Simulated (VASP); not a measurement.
The system is HfSi.

```
Hf Si
1.0
     6.88900    0.00000    0.00000
     0.00000    3.77200    0.00000
     0.00000    0.00000    5.22300
Hf Si
4 4
Direct
  0.17800 0.25000 0.12400
  0.32200 0.75000 0.62400
  0.67800 0.25000 0.37600
  0.82200 0.75000 0.87600
  0.04000 0.25000 0.63000
  0.46000 0.75000 0.13000
  0.54000 0.25000 0.87000
  0.96000 0.75000 0.37000
```

```yaml
Program: VASP 6.6.1
Task: relaxation of cell and atoms
Functional: PBE
Potentials_or_basis: VASP PAW PBE potentials, release 64 (Hf_pv, Si)
Cutoff: 520 eV
k_mesh: 5 × 8 × 6
Occupations: gaussian, width 0.1 eV
Spin: no spin polarisation
```

At the start: pressure 1.8 GPa; volume 16.97 Å³/atom.

Question: How do energy, volume and symmetry change on relaxing?

Answer: Over 13 steps the energy falls by 13.3 meV/atom and the volume is 17.14 Å³/atom (+1.1 %); space group Pnma (No. 62, to 0.05 Å).

Step by step:
```csv
step,energy change (eV),largest force (eV/Å),pressure (GPa),volume (Å³)
1,0.0000,0.8177,1.79,135.72
2,-0.0782,0.1893,-2.47,139.48
3,-0.0805,0.2726,-1.88,138.91
4,-0.0987,0.1368,1.13,136.20
5,-0.1030,0.1116,0.18,137.01
6,-0.1057,0.0404,0.04,137.14
7,-0.1058,0.0292,0.02,137.16
8,-0.1063,0.0145,-0.03,137.21
9,-0.1063,0.0150,-0.05,137.23
10,-0.1063,0.0145,-0.05,137.23
11,-0.1063,0.0141,-0.04,137.22
12,-0.1063,0.0142,-0.04,137.23
13,-0.1064,0.0054,0.05,137.15
```

Final structure:
```
Hf Si
1.0
     6.89781    0.00000    0.00000
     0.00000    3.79035    0.00000
     0.00000    0.00000    5.24566
Hf Si
4 4
Direct
  0.17553 0.25000 0.12589
  0.32447 0.75000 0.62589
  0.67553 0.25000 0.37411
  0.82447 0.75000 0.87411
  0.04300 0.25000 0.63995
  0.45700 0.75000 0.13995
  0.54300 0.25000 0.86005
  0.95700 0.75000 0.36005
```

Timing: the PBE cell relaxation behind this (8 atoms in its input) took 5.3 min of wall time on 4 MPI ranks of Intel Xeon Platinum 8488C (Sapphire Rapids). The command was `mpirun -np 4 vasp_std > vasp.out`. The host was shared, so the time is rough.
